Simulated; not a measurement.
The system is LaTe.

```
La Te
1.0
     0.00000    3.21800    3.21800
     3.21800    0.00000    3.21800
     3.21800    3.21800    0.00000
La Te
1 1
Direct
  0.00000 0.00000 0.00000
  0.50000 0.50000 0.50000
```

Base run:

```yaml
Program: an electronic-structure code
Functional: LDA
Potentials_or_basis: all-electron LAPW, relativistic spinors
Cutoff: 163 eV
Density_cutoff: 653 eV
Basis_error_allowed: 0.001 eV/atom
k_mesh: 5 × 5 × 5
Occupations: fermi-dirac, width 0.05 eV
Spin: spin-orbit coupling, no magnetisation
```

Its results: pressure -2.6 GPa.

Question: The run is repeated on the same cell with these changes: functional from LDA to PBEsol. What comes out?

Answer: Pressure -1.2 GPa.

PBEsol binds less tightly than LDA, so the same cell stands under more pressure.

Caveats: the k mesh is thin for a metal, which can move the energy by tens of meV per atom.

Not every run made on this cell is shown here.

Run times: of two timed runs behind this (inputs of 2 atoms), the shorter needed 41 s of wall time and the longer 48 s, on 2 threads of Arm Neoverse V1. The hosts were shared, so the times are rough. The program was a development build.
